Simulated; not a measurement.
Field gradients along an isostructural series (Fd-3m)

Method: Kohn–Sham DFT, r2SCAN, plane waves and PAW, scalar-relativistic, 500 eV cutoff. The cells come from the Materials Project (computed, not necessarily observed phases), with the atoms as given. Spin–orbit coupling is left out. All compounds take space group Fd-3m with the same Wyckoff sites and nearly the same cell shape, and differ in the element M (Al, Sc, In). Sites are named by their Wyckoff letter. V_zz in 10²¹ V/m².

```json
{"M": "Al", "compound": "Al2CdSe4", "source": "MP", "cell edges (Å)": "10.844", "first shell of Se on e": "3 Al at 2.57 Å, 1 Cd at 2.61 Å", "Se on e: V_zz (η)": "?", "M on d: V_zz (η)": "?"}
{"M": "Sc", "compound": "Sc2CdSe4", "source": "MP", "cell edges (Å)": "11.291", "first shell of Se on e": "1 Cd at 2.64 Å, 3 Sc at 2.72 Å", "Se on e: V_zz (η)": "10.38 (0.00)", "M on d: V_zz (η)": "-0.030 (0.00)"}
{"M": "In", "compound": "CdIn2Se4", "source": "MP", "cell edges (Å)": "11.577", "first shell of Se on e": "1 Cd at 2.70 Å, 3 In at 2.79 Å", "Se on e: V_zz (η)": "4.89 (0.00)", "M on d: V_zz (η)": "-1.41 (0.00)"}
```

**Question.** Estimate the values withheld for Al2CdSe4.

**Answer.** Se on e: 2.51 (0.00); Al on d: -0.36 (0.00).

In Sc2CdSe4, CdIn2Se4 small gradients can still move by 0.1 or more with the k-mesh.

Time and hardware: 3 timed runs behind this (inputs of 14 atoms) took 34 to 82 s of wall time each, on one thread of various AMD EPYC, Arm Neoverse and Intel Xeon processors. Launch command: `dft run input.yaml --threads 1 --pin off --max-ram 2560MiB --backend cpu --events-out ev --progress --plain --runs-dir out`. The hosts were shared, so the times are rough. The program was a development build.
